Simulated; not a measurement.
Crystal: AlIr.

```
Ir Al
1.0
     2.99455    0.00000    0.00000
     0.00000    2.99455    0.00000
     0.00000    0.00000    2.99455
Ir Al
1 1
Direct
  0.50000 0.50000 0.50000
  0.00000 0.00000 0.00000
```

The cell comes from a database or a generator and needn't be the stable form of this composition.

| Quantity | Value |
| --- | --- |
| Program | unnamed code |
| Task | relaxation of cell and atoms |
| Functional | LDA |
| Potentials or basis | built-in PAW |
| Cutoff | 420 eV (not typed: the program's choice for these potentials) |
| k mesh | 9 × 9 × 9 |
| Occupations | fermi-dirac, width 0.05 eV |
| Spin | no spin polarisation |

At the start: volume 13.43 Å³/atom.

Q: How do energy, volume and symmetry change on relaxing?

A: It ends after 5 steps and the volume is 13.08 Å³/atom (-2.6 %); space group Pm-3m (No. 221, to 0.05 Å).

The path:
```tsv
step	energy change (eV)	largest force (eV/Å)	volume (Å³)
1	0.0000	0.0000	26.85
2	-0.0113	0.0000	25.84
3	-0.0144	0.0000	26.18
4	-0.0144	0.0000	26.16
5	-0.0141	0.0000	26.16
```

Final structure:
```
Ir Al
1.0
     2.96857    0.00000    0.00000
     0.00000    2.96857    0.00000
     0.00000    0.00000    2.96857
Ir Al
1 1
Direct
  0.50000 0.50000 0.50000
  0.00000 0.00000 0.00000
```

Caveat: the plane-wave basis is chosen anew once the cell has moved, so the energies of steps on either side of that aren't comparable; the PAW data sets come from PBE, with cores solved anew for the run's functional, which leaves a small shift of forces and pressure.

Cost: the LDA cell relaxation behind this (2 atoms in its input) needed 3 s on 2 threads of AMD EPYC 7R13 (Zen 3), with a peak memory of 0.34 GiB. Launch command: `dft run input.yaml --threads 2 --pin off --max-ram 5632MiB --backend cpu --events-out ev --progress --plain --runs-dir out`. The host was shared, so the time is rough. The program was a development build.
